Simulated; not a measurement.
**Density of states of CaNiH₃**

Space group Pm-3m (No. 221). a = 3.551 Å, b = 3.551 Å, c = 3.551 Å, α = 90.00°, β = 90.00°, γ = 90.00°
```csv
atom,site,symmetry,x,y,z
Ca,1b,m-3m,0.5000,0.5000,0.5000
Ni,1a,m-3m,0.0000,0.0000,0.0000
H,3d,4/mm.m,0.5000,0.0000,0.0000
```

The runs use the primitive cell with vectors (3.551, 0.000, 0.000), (0.000, 3.551, 0.000), (0.000, 0.000, 3.551) Å, to which the k mesh refers.

Symmetry: Pm-3m, No. 221, cubic system. Conventional cell: a = 3.551 Å, b = 3.551 Å, c = 3.551 Å, α = 90.00°, β = 90.00°, γ = 90.00°. Ca (site symmetry m-3m) is surrounded by 12 H at 2.51 Å. Around Ni (site symmetry m-3m) lie 6 H at 1.78 Å. H (site symmetry 4/mmm) has 2 Ni at 1.78 Å as nearest neighbours.

The cell is COD entry 1528847, as deposited and not checked against the literature; nothing was relaxed.

Level of theory: DFT, PBE, all-electron LAPW, scalar-relativistic.

The runs use a Γ-centred 10×10×10 k mesh, Fermi–Dirac smearing of 0.08 eV, basis error target 0.5 meV/atom, spin-polarised from start moments Ni2 1.5 μB (the moments died away, and the run ended non-magnetic).

States per eV and cell, averaged over 0.4 eV, from -9.8 to 4.0 eV, with energies (bin centres) from the Fermi level; empty bins are left out. The partial columns, the largest 4 alone, are projections on Löwdin-orthogonalised atomic shells (those that the program's projection atoms carry: the occupied ones and, for some elements, an empty d or f shell; other empty shells have no column), summed over atoms of an element. Weights on diffuse s and p shells depend on that basis and aren't pure angular character.

```csv
E (eV),total,Ni 3d,H 1s,Ni 4s,Ca 4s
-9.7,0.07,0.00,0.03,0.02,0.02
-9.3,0.22,0.00,0.09,0.05,0.06
-8.9,0.32,0.00,0.15,0.08,0.07
-8.5,0.44,0.00,0.23,0.11,0.08
-8.1,0.63,0.01,0.35,0.16,0.08
-7.7,0.95,0.03,0.56,0.25,0.07
-7.3,0.96,0.05,0.59,0.25,0.04
-6.9,0.76,0.05,0.49,0.18,0.01
-6.5,0.35,0.02,0.25,0.07,0.00
-6.1,0.49,0.02,0.35,0.03,0.08
-5.7,1.31,0.15,0.92,0.02,0.18
-5.3,7.09,1.73,4.91,0.01,0.18
-4.9,1.39,0.42,0.93,0.00,0.00
-2.9,0.23,0.19,0.00,0.00,0.03
-2.5,3.17,2.83,0.04,0.01,0.15
-2.1,9.97,9.54,0.02,0.01,0.04
-1.7,4.04,3.83,0.08,0.08,0.01
-1.3,2.00,1.62,0.17,0.12,0.02
-0.9,1.46,1.03,0.22,0.08,0.02
-0.5,1.08,0.66,0.21,0.06,0.02
-0.1,0.94,0.51,0.22,0.04,0.02
0.3,0.80,0.37,0.19,0.03,0.02
0.7,0.67,0.27,0.16,0.01,0.01
1.1,0.62,0.20,0.13,0.03,0.00
1.5,0.14,0.01,0.01,0.05,0.00
1.9,2.03,0.13,0.05,0.15,0.27
2.3,3.41,0.16,0.11,0.35,0.38
2.7,2.24,0.07,0.06,0.10,0.07
3.1,1.50,0.07,0.05,0.08,0.07
3.5,1.86,0.11,0.07,0.04,0.12
3.9,3.24,0.17,0.14,0.01,0.12
```

Which of the resolved shells contributes most within 0.3 eV of the Fermi level?

Ni 3d, with 52 % of all states there; H 1s follows with 23 %.

Where is the centre of the filled Ni 3d states between -14 eV and the top of the filled states?

-2.24 eV from the Fermi level.

Timing: the run behind this (5 atoms in its input) took 37 s of wall time on 2 threads (processor not recorded). The program was a development build.
